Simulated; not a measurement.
# Ca2SnO4: elastic constants, part 3 of 4

This session takes Ca2SnO4 and sets out to find the equilibrium cell, tighten the relaxation for response calculations and compute the elastic constants.

DFT PBEsol, scalar-relativistic, plane waves, PAW. The steps go on from the part before.

### 4 Relaxing to 0.001 eV/Å

Response functions are second derivatives at a minimum, so forces and stress are first brought close to zero on the mesh and occupations that the response runs use.

input.yaml reads:

```yaml
crystal:
  lattice:
    - [5.7290783642, 0.0, 0.0]
    - [0.0, 9.6657739491, 0.0]
    - [0.0, 0.0, 3.2641582496]
  atoms:
    - { symbol: Ca, position: [0.0711463679, 0.3182462769, 0.5] }
    - { symbol: Ca, position: [0.9288536321, 0.6817537231, 0.5] }
    - { symbol: Ca, position: [0.5711463679, 0.1817537231, 0.5] }
    - { symbol: Ca, position: [0.4288536321, 0.8182462769, 0.5] }
    - { symbol: Sn, position: [0.0, 0.0, 0.0] }
    - { symbol: Sn, position: [0.5, 0.5, 0.0] }
    - { symbol: O, position: [0.3637651287, 0.3055271603, 0.0] }
    - { symbol: O, position: [0.6362348713, 0.6944728397, 0.0] }
    - { symbol: O, position: [0.8637651287, 0.1944728397, 0.0] }
    - { symbol: O, position: [0.1362348713, 0.8055271603, 0.0] }
    - { symbol: O, position: [0.2293250095, 0.0485032609, 0.5] }
    - { symbol: O, position: [0.7706749905, 0.9514967391, 0.5] }
    - { symbol: O, position: [0.7293250095, 0.4514967391, 0.5] }
    - { symbol: O, position: [0.2706749905, 0.5485032609, 0.5] }
basis:
  ecutwfc: 420
kpoints:
  mp_grid: { grid: [4, 4, 8] }
hamiltonian:
  xc: pbesol
scf:
  occupations: { method: fixed }
output:
  forces: true
  stress: true
  eigenvalues: true
relax:
  adjacent_minimum: "off"
  f_tol: 0.001
  max_steps: 60
  cell: { stress_tol: 0.01 }
```

Started as:

```
dft run input.yaml --threads 4 --pin off --max-ram 12288MiB --backend cpu --events-out ev --progress --plain --runs-dir out
```

What it wrote:

```text
Warning: RAYON_NUM_THREADS=4 ignored (pool sized by the plan → 4); use --threads N
Engine: dft, x86_64-unknown-linux-gnu
Pseudopotentials: kind: paw
Pseudopotential: Ca, paw, valence charge 10, recommended cutoff 420 eV (normal), Ca.paw
Pseudopotential: Sn, paw, valence charge 14, recommended cutoff 420 eV (normal), Sn.paw
Pseudopotential: O, paw, valence charge 6, recommended cutoff 420 eV (normal), O.paw
Functional definition: PBEsol
  exchange = pbesol_x
  correlation = pbesol_c
Crystal: 14 atoms, lattice volume = 180.756 Å³
Basis set: ecut = 420 eV, 3545 PW (Γ), exchange–correlation on 80×144×48 points (8 copies of the dense FFT grid, shifted against one another)
Bands: 72, of which v1, the nominal top of the filled ones, is band 58 counted from 1 (57 counted from 0)
Symmetry: 8 space group operations
Space group: Pbam (ITA 55), of the structure as read, at distance tolerance 5.7e-5 Å
k-points: 45 of 128
Non-local potential: Ca, projectors of the file, l = 0: 3, l = 1: 2, l = 2: 2
Non-local potential: Sn, projectors of the file, l = 0: 2, l = 1: 2, l = 2: 2, l = 3: 2
Non-local potential: O, projectors of the file, l = 0: 2, l = 1: 2, l = 2: 1
PAW form: soft (Blöchl's): semilocal exchange-correlation on the pseudo side does not see the compensation charge
PAW frozen core: Ca, regenerated for the run's functional, and the local potential with it (the file was generated under x = pbe(κ = 0.804, μ = 0.2195149727645171), c = pbe(β = 0.06672455060314922))
PAW frozen core: Sn, regenerated for the run's functional, and the local potential with it (the file was generated under x = pbe(κ = 0.804, μ = 0.2195149727645171), c = pbe(β = 0.06672455060314922))
PAW frozen core: O, regenerated for the run's functional, and the local potential with it (the file was generated under x = pbe(κ = 0.804, μ = 0.2195149727645171), c = pbe(β = 0.06672455060314922))
PAW one-centre angular grid: Ca, 110 points (default); XC on 64 Gauss nodes
PAW one-centre angular grid: Sn, 590 points (default); XC on 64 Gauss nodes
PAW one-centre angular grid: O, 110 points (default); XC on 64 Gauss nodes
Initial density: superposition of atomic densities (neutral atoms: chi_scale 0, normalization atom), corrected by the library's trained network
Initial wavefunctions: pseudopotential atomic-orbital guess
Functional: x = pbesol(κ = 0.804, μ = 0.12345679012345678), c = pbesol(β = 0.046)
SCF iter   1: F=—  HF=-23576.912407 eV  |F-HF|=—  |Δ(HF+E_count)|=         —  Δρ=1.50e-2  dr2=3.35e-1  ethr=1.77e-3  ⟨swp⟩=5.0  Hψ=10923  notcnv=0  defer=521
preconditioner: auto → Resta (q_TF=auto, 2.534 Å⁻¹)  ε∞=3.6  [insulator: Δε(μ)=2.742 eV  Ē_g=17.758 eV  n_scr=48 (ndim 8)  ℏωp=28.7 eV  f_vac=0.040  ε∞_Penn≈3.6]
SCF iter   2: F=—  HF=-23576.828109 eV  |F-HF|=—  |Δ(HF+E_count)|=   8.43e-2  Δρ=3.39e-3  dr2=1.09e-2  ethr=2.88e-4  ⟨swp⟩=2.0  Hψ=5067  notcnv=0  defer=536
SCF iter   3: F=—  HF=-23576.825583 eV  |F-HF|=—  |Δ(HF+E_count)|=   2.53e-3  Δρ=1.20e-3  dr2=1.76e-3  ethr=9.40e-6  ⟨swp⟩=2.9  Hψ=4678  notcnv=0  defer=540
SCF iter   4: F=—  HF=-23576.825558 eV  |F-HF|=—  |Δ(HF+E_count)|=   2.48e-5  Δρ=3.30e-4  dr2=1.64e-4  ethr=1.52e-6  ⟨swp⟩=2.0  Hψ=5526  notcnv=0  defer=540
SCF iter   5: F=—  HF=-23576.825593 eV  |F-HF|=—  |Δ(HF+E_count)|=   3.54e-5  Δρ=2.64e-4  dr2=1.07e-4  ethr=1.41e-7  ⟨swp⟩=2.0  Hψ=4266  notcnv=0  defer=473
SCF iter   6: F=—  HF=-23576.825565 eV  |F-HF|=—  |Δ(HF+E_count)|=   2.83e-5  Δρ=3.24e-5  dr2=1.46e-6  ethr=9.20e-8  ⟨swp⟩=2.0  Hψ=4035  notcnv=0  defer=437
SCF iter   7: F=—  HF=-23576.825666 eV  |F-HF|=—  |Δ(HF+E_count)|=   1.02e-4  Δρ=9.93e-6  dr2=1.95e-7  ethr=1.26e-9  ⟨swp⟩=2.0  Hψ=5118  notcnv=0  defer=425
SCF iter   8: F=-23576.825667 eV  HF=-23576.825667 eV  |F-HF|=3.20e-8  |Δ(HF+E_count)|=   1.75e-7  Δρ=2.89e-6  dr2=2.04e-8  ethr=8.62e-11  ⟨swp⟩=18.0  Hψ=19845  notcnv=0
SCF 1 converged in 8 iterations: F = -23576.825667 eV  dr2 = 2.04e-8
relax step   1: F+E_penalty+E_count = -23576.82566668 eV  Δ(F+E_penalty+E_count) = +0.000e0 eV  max|allowed force component| = 4.608e-4 eV/Å  Δτ_max = 0.0000 Å  P = -0.003 GPa  Ω = 180.756 Å³  (8 SCF iters, dr2 threshold 1.00e-7 eV, accepted)
Initial density: handed on by an earlier stage of this run
Initial wavefunctions: pseudopotential atomic-orbital guess (no wavefunctions were taken with the density)
iter 1 solved again at ethr=9.13e-8 eV; its pass at ethr=3.10e-3 eV (dr2=1.06e-4 eV) is discarded
SCF iter   1: F=—  HF=-23576.825576 eV  |F-HF|=—  |Δ(HF+E_count)|=         —  Δρ=3.08e-6  dr2=2.18e-8  ethr=9.13e-8  ⟨swp⟩=4.2  Hψ=20309  notcnv=0  defer=540
eigensolver tolerance schedule: the retry pair's looser diagonalisation over-reported the residual by 4851.41 of it (diagonalisation noise at 0.17 of the residual, at the tolerance the schedule requests for it); recorded, not acted on — ethr = c·dr2/N_el stays at c = 1.0e-1
preconditioner: auto → Resta (q_TF=auto, 2.534 Å⁻¹)  ε∞=3.6  [insulator: Δε(μ)=2.878 eV  Ē_g=17.826 eV  n_scr=48 (ndim 8)  ℏωp=28.7 eV  f_vac=0.038  ε∞_Penn≈3.6]
SCF iter   2: F=—  HF=-23576.825667 eV  |F-HF|=—  |Δ(HF+E_count)|=   9.08e-5  Δρ=2.06e-6  dr2=1.07e-8  ethr=1.88e-11  ⟨swp⟩=3.2  Hψ=7170  notcnv=0  defer=534
SCF iter   3: F=—  HF=-23576.825667 eV  |F-HF|=—  |Δ(HF+E_count)|=   1.88e-8  Δρ=1.84e-6  dr2=5.88e-9  ethr=9.27e-12  ⟨swp⟩=2.0  Hψ=4670  notcnv=0  defer=534
SCF iter   4: F=—  HF=-23576.825667 eV  |F-HF|=—  |Δ(HF+E_count)|=   1.81e-9  Δρ=5.83e-7  dr2=2.88e-10  ethr=5.07e-12  ⟨swp⟩=2.0  Hψ=4039  notcnv=0  defer=534
SCF iter   5: F=—  HF=-23576.825667 eV  |F-HF|=—  |Δ(HF+E_count)|=  1.96e-10  Δρ=2.99e-7  dr2=6.43e-11  ethr=1.00e-12  ⟨swp⟩=2.0  Hψ=3049  notcnv=0  defer=534
SCF iter   6: F=—  HF=-23576.825667 eV  |F-HF|=—  |Δ(HF+E_count)|=  2.91e-11  Δρ=1.56e-7  dr2=3.77e-11  ethr=1.00e-12  ⟨swp⟩=1.0  Hψ=2826  notcnv=0  defer=534
SCF iter   7: F=-23576.825667 eV  HF=-23576.825667 eV  |F-HF|=7.28e-12  |Δ(HF+E_count)|=  1.46e-11  Δρ=3.17e-8  dr2=4.78e-13  ethr=1.00e-12  ⟨swp⟩=17.9  Hψ=23456  notcnv=0
SCF 2 converged in 7 iterations: F = -23576.825667 eV  dr2 = 4.78e-13
relax step   2: F+E_penalty+E_count = -23576.82566669 eV  Δ(F+E_penalty+E_count) = -6.577e-9 eV  max|allowed force component| = 4.825e-4 eV/Å  Δτ_max = 0.0000 Å  P = -0.003 GPa  Ω = 180.756 Å³  stress off target by 5.52e-3 GPa  SCF on the basis re-selected at this cell (its energy is not comparable with the rows above)  (7 SCF iters)
basis re-selected at this cell: Δ(F+E_penalty+E_count) = -6.577e-9 eV, ΔP = +0.000 GPa vs the last step (what re-selecting the basis moved, of the pressure what is left beyond the Pulay correction that the steps carried, after the strain that the cell walked since its last selection, with what the two solves' SCF thresholds leave and, on support functions, any second-order correction that the steps lacked; it is no measure of the basis error at this ecutwfc). This SCF's stress stands 5.52e-3 GPa from its target on what of the cell is left free (relax.cell.stress_tol is 1.00e-2 GPa) and its largest allowed force component is 4.83e-4 eV/Å (relax.f_tol is 1.00e-3 eV/Å): within both
SCF converged after 7 iterations
Free energy (F): -23576.825667 eV
Harris-Foulkes:  -23576.825667 eV  (|F-HF|=7.28e-12)
Internal energy: -23576.825667 eV  (E = F + TS)
E sigma→0 (E₀):  -23576.825667 eV
Fermi energy:    8.117774 eV
--- Per-component energies (eV) ---
  E_band       = -510.189986
  E_kinetic    = 2901.949063
  E_local      = -6676.472894  (includes V_loc(G=0)·N_el)
  E_nonlocal   = 589.317848
  E_hartree    = 2795.505645
  E_xc         = -1888.437478
  E_vxc        = -1630.195005  (∫ρ·V_xc dr)
  E_paw        = -12716.595307  (= ΣΔE_a)
  E_vpaw       = -1285.819718  (= ΣTr[D̂ρ^β])
  E_aug_tail   = 0.019447  (compensation charges beyond the density's cutoff)
  E_ewald      = -8583.439151
  E_core_change = 1.327160  (= ΣΔE_core)
  E_smearing   = -0.000000  (= −TS)
  E_closure    = -0.000000  (closes the sum)
  Σ components = -23576.825667   (vs F -23576.825667, Δ=0.00e0)
--- Forces (eV/Å), atoms counted from 1 ---
  atom   1  Ca     0.00008337    -0.00009826     0.00000000
  atom   2  Ca    -0.00008337     0.00009826     0.00000000
  atom   3  Ca     0.00008337     0.00009826     0.00000000
  atom   4  Ca    -0.00008337    -0.00009826     0.00000000
  atom   5  Sn    -0.00000000     0.00000000     0.00000000
  atom   6  Sn     0.00000000     0.00000000     0.00000000
  atom   7  O      0.00000960     0.00012711     0.00000000
  atom   8  O     -0.00000960    -0.00012711     0.00000000
  atom   9  O      0.00000960    -0.00012711     0.00000000
  atom  10  O     -0.00000960     0.00012711     0.00000000
  atom  11  O     -0.00048253    -0.00026741     0.00000000
  atom  12  O      0.00048253     0.00026741     0.00000000
  atom  13  O     -0.00048253     0.00026741     0.00000000
  atom  14  O      0.00048253    -0.00026741     0.00000000
  max |Σ_I F_I| component: 5.42e-20 eV/Å
--- Stress (GPa, compression-positive) ---
       -0.005429       0.000000       0.000000
        0.000000      -0.005519       0.000000
        0.000000       0.000000       0.002264
  P = ⅓ Tr σ = -0.0029 GPa (-0.029 kbar)
--- Band table (eV; the first three rows and the last of 45) ---
  k-point 0: bands = ["-28.9482", "-28.9384", "-28.8680", "-28.8587", "-11.8051", "-11.7275", "-11.2210", "-11.1804", "-11.1250", "-11.1245", "-11.0562", "-11.0442", "-10.9568", "-10.9524", "-10.9480", "-10.6796", "-10.4536", "-10.2615", "-10.2413", "-10.1151", "-10.0147", "-9.9401", "-9.9257", "-9.8552", "-9.8390", "-9.8304", "-8.8741", "-8.0436", "-7.5905", "-7.5138", "-7.4552", "-6.7161", "-6.2892", "-5.9804", "2.9029", "3.0908", "4.5934", "5.2980", "5.6399", "5.7741", "6.0027", "6.0416", "6.5937", "6.6396", "6.8505", "6.9815", "7.0763", "7.2021", "7.2872", "7.3225", "7.6018", "7.7508", "7.7665", "7.7743", "7.8700", "7.9358", "8.0650", "8.1084", "10.9956", "12.5449", "13.5283", "13.7190", "14.2697", "14.7113", "15.2200", "15.9133", "15.9334", "15.9955", "16.1672", "16.2271", "16.3029", "16.5039"]
  k-point 1: bands = ["-28.9397", "-28.9300", "-28.8607", "-28.8514", "-11.7602", "-11.7036", "-11.2524", "-11.2330", "-11.1820", "-11.1553", "-11.0511", "-11.0421", "-10.9787", "-10.9650", "-10.8369", "-10.6289", "-10.4457", "-10.2924", "-10.2655", "-10.1080", "-10.0968", "-10.0558", "-9.9509", "-9.9146", "-9.9064", "-9.8439", "-8.7033", "-8.0190", "-7.4368", "-7.3618", "-7.3017", "-6.8041", "-6.2852", "-6.0967", "2.8923", "2.9578", "4.6635", "5.3510", "5.3962", "5.6047", "5.7955", "5.8630", "6.4734", "6.5808", "6.6435", "6.9440", "6.9798", "7.2323", "7.2865", "7.5009", "7.5332", "7.5342", "7.5766", "7.8083", "7.8348", "7.9525", "7.9852", "8.0019", "11.6161", "12.8767", "13.7230", "14.0178", "14.7646", "14.7666", "15.1376", "15.6606", "15.8876", "15.8919", "16.1584", "16.2717", "16.3224", "16.5099"]
  k-point 2: bands = ["-28.9191", "-28.9096", "-28.8429", "-28.8338", "-11.6697", "-11.6507", "-11.4720", "-11.4547", "-11.0946", "-11.0871", "-11.0389", "-11.0383", "-11.0138", "-10.9946", "-10.6349", "-10.5747", "-10.4881", "-10.4419", "-10.4279", "-10.2152", "-10.0914", "-10.0906", "-10.0690", "-10.0496", "-9.8998", "-9.8197", "-8.3675", "-7.9325", "-7.1760", "-7.1247", "-6.9392", "-6.8628", "-6.4117", "-6.3093", "2.5244", "2.7715", "4.7982", "4.8746", "4.9829", "5.2196", "5.5837", "5.8216", "6.1842", "6.2091", "6.7150", "6.8909", "6.8956", "7.0081", "7.0547", "7.3011", "7.5600", "7.6129", "7.6531", "7.7514", "7.7680", "7.8140", "7.8332", "7.9834", "12.9119", "13.4057", "13.8512", "14.1304", "14.7978", "15.3990", "15.5339", "15.6018", "15.7574", "15.8061", "15.9579", "16.4845", "16.5787", "16.6429"]
  k-point 44: bands = ["-28.8538", "-28.8538", "-28.8448", "-28.8448", "-11.7170", "-11.7170", "-11.5896", "-11.5896", "-11.0493", "-11.0493", "-11.0308", "-11.0308", "-10.9798", "-10.9798", "-10.7011", "-10.7011", "-10.5051", "-10.5051", "-10.3157", "-10.3157", "-10.2488", "-10.2488", "-9.9494", "-9.9494", "-9.9059", "-9.9059", "-7.6975", "-7.6975", "-7.1215", "-7.1215", "-6.7789", "-6.7789", "-6.4262", "-6.4262", "2.1599", "2.1599", "4.2715", "4.2715", "4.6036", "4.6036", "5.9769", "5.9769", "5.9805", "5.9805", "6.8199", "6.8199", "6.9829", "6.9829", "7.2368", "7.2368", "7.4059", "7.4059", "7.4514", "7.4514", "7.5663", "7.5663", "7.5768", "7.5768", "14.0038", "14.0038", "14.1116", "14.1116", "15.3352", "15.3352", "15.4417", "15.4417", "15.6899", "15.6899", "16.2795", "16.2795", "16.8542", "16.8542"]
--- Relaxed structure (1 steps of the walk, 1 accepted, 1 SCFs on fresh bases) ---
  F+E_penalty+E_count = -23576.82566669 eV   max|allowed force component| = 4.825e-4 eV/Å   (the final SCF, on the basis selected at the relaxed cell)
  cell:  # Å, volume = 180.7560 Å³
    - [5.7290783642, 0.0, 0.0]
    - [0.0, 9.6657739491, 0.0]
    - [0.0, 0.0, 3.2641582496]
  atoms:
    - { symbol: Ca, position: [0.07114636790000001, 0.3182462769, 0.5] }
    - { symbol: Ca, position: [0.9288536321000002, 0.6817537231, 0.5] }
    - { symbol: Ca, position: [0.5711463679000001, 0.1817537231, 0.5] }
    - { symbol: Ca, position: [0.42885363210000005, 0.8182462769000001, 0.5] }
    - { symbol: Sn, position: [0.0, 0.0, 0.0] }
    - { symbol: Sn, position: [0.5000000000000001, 0.5, 0.0] }
    - { symbol: O, position: [0.36376512870000005, 0.30552716030000004, 0.0] }
    - { symbol: O, position: [0.6362348713, 0.6944728397000001, 0.0] }
    - { symbol: O, position: [0.8637651287000001, 0.19447283970000004, 0.0] }
    - { symbol: O, position: [0.1362348713, 0.8055271603000002, 0.0] }
    - { symbol: O, position: [0.22932500950000004, 0.048503260900000005, 0.5] }
    - { symbol: O, position: [0.7706749905000001, 0.9514967391, 0.5] }
    - { symbol: O, position: [0.7293250095000001, 0.4514967391, 0.5] }
    - { symbol: O, position: [0.27067499050000005, 0.5485032609000001, 0.5] }
```

Wall time 23 s (4 threads of Intel Xeon Platinum 8375C at 2.90GHz (Ice Lake), shared host); peak memory 0.93 GiB.

Step by step:

```
step  energy from step 1 (eV/cell)  largest force component (eV/Å)  pressure (GPa)  volume (Å³)
   1                        0.0000                          0.0005            0.00       180.76
   2                        0.0000                          0.0005            0.00       180.76
```

Step 1 is the start. Step 2 repeats the geometry before it on a plane-wave basis chosen anew for that cell, so its energy need not be comparable with the rows above.

|  | before | after | change |
| --- | --- | --- | --- |
| a (Å) | 5.729 | 5.729 | 0.0 % |
| b (Å) | 9.666 | 9.666 | 0.0 % |
| c (Å) | 3.264 | 3.264 | 0.0 % |
| volume (Å³/atom) | 12.91 | 12.91 | 0.0 % |
| shortest distance (Å) | 2.035 | 2.035 | 0.0 % |
| space group (0.01 Å) | Pbam | Pbam | same |

The run keeps the 8 symmetry operations of the start, so it could not have lowered the symmetry.

[end of part 3 of 4]
